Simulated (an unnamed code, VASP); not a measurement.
This is a calculation of CoO for the unnamed code.

Contents of input.yaml:

```yaml
crystal:
  lattice:
    - [3.01439621, 0.0, 0.0]
    - [1.507198105, 2.6105436949, 0.0]
    - [1.507198105, 0.8701812316, 2.461244199]
  atoms:
    - { symbol: Co, position: [0.0, 0.0, 0.0], spin: 2.0 }
    - { symbol: O, position: [0.5, 0.5, 0.5] }
hamiltonian:
  xc: pbe
  pseudopotentials: { kind: paw }
magnetization:
  spin_polarized: true
kpoints:
  mp_grid: { grid: [11, 11, 11] }
scf:
  occupations: { method: gaussian, width: 0.02 }
output:
  forces: true
  stress: true
  eigenvalues: true
```

Potentials or basis: unnamed-code PAW.

The run is started by

```sh
$ dft run input.yaml --threads 1 --pin off --max-ram 3584MiB --backend cpu --events-out ev --progress --plain --runs-dir out
```

Q: Translate it to VASP 6.6.1. Potentials there: VASP PAW PBE potentials, release 64 (Co, O).

A: As run (the cutoff follows the program's own potentials):

File INCAR:

```
ALGO = Normal
EDIFF = 1E-6
ENCUT = 520
GGA = PE
ISIF = 2
ISMEAR = 0
ISPIN = 2
LASPH = True
LCHARG = True
LELF = True
LMAXMIX = 4
LORBIT = 11
LREAL = False
LVHAR = True
LWAVE = False
MAGMOM = 2 0
NBANDS = 18
NELM = 150
PREC = Accurate
SIGMA = 0.02
```

Contents of KPOINTS:

```
k-points
0
Gamma
  11 11 11
```

File POSCAR:

```
CoO
1.0
    3.0143962100      0.0000000000      0.0000000000
    1.5071981050      2.6105436949      0.0000000000
    1.5071981050      0.8701812316      2.4612441990
Co O
1 1
Direct
    0.0000000000      0.0000000000      0.0000000000
    0.5000000000      0.5000000000      0.5000000000
```

Potentials or basis: VASP PAW PBE potentials, release 64 (Co, O).

Command:

```bash
$ cat potpaw_PBE.64/Co/POTCAR potpaw_PBE.64/O/POTCAR > POTCAR
$ mpirun -np 1 vasp_std > vasp.out
```

Both were run:

|  | VASP | unnamed code | unnamed code less VASP |
| --- | --- | --- | --- |
| gap on the k mesh at the Fermi level (eV) | none | none | - |
| pressure (GPa) | -2.4 | -1.6 | +0.84 |
| net moment per atom (μB) | 1.46 | 1.49 | +0.029 |
| size of the moment on the site where the two differ most (μB) | 2.57 | 2.53 | -0.041 |

Site moments also hang on the region over which each program counts them. A gap of «none» marks a metal or a gap that the smearing closes. The functional is the same, so the differences come from potentials, cutoffs and numerics. The two sets of potentials don't hold the same shells in valence.

Caveats: a cell with one magnetic atom can't hold antiferromagnetic order, which such compounds often take; semilocal functionals often make such compounds metallic where correlation or magnetic order opens a gap, which also shifts bond lengths; the pressure holds a Pulay correction of +0.7 GPa for the finite cutoff (unnamed code).

How long it took:

- unnamed code: 5.8 s of wall time on 1 thread of an Intel Xeon at 2.3 GHz, started by `dft run input.yaml --threads 1 --pin off --max-ram 3584MiB --backend cpu --events-out ev --progress --plain --runs-dir out`.

Each time is that of a single run on a host shared with other jobs, which can slow it. A time includes anything else that the run computed. The unnamed code was a development build.
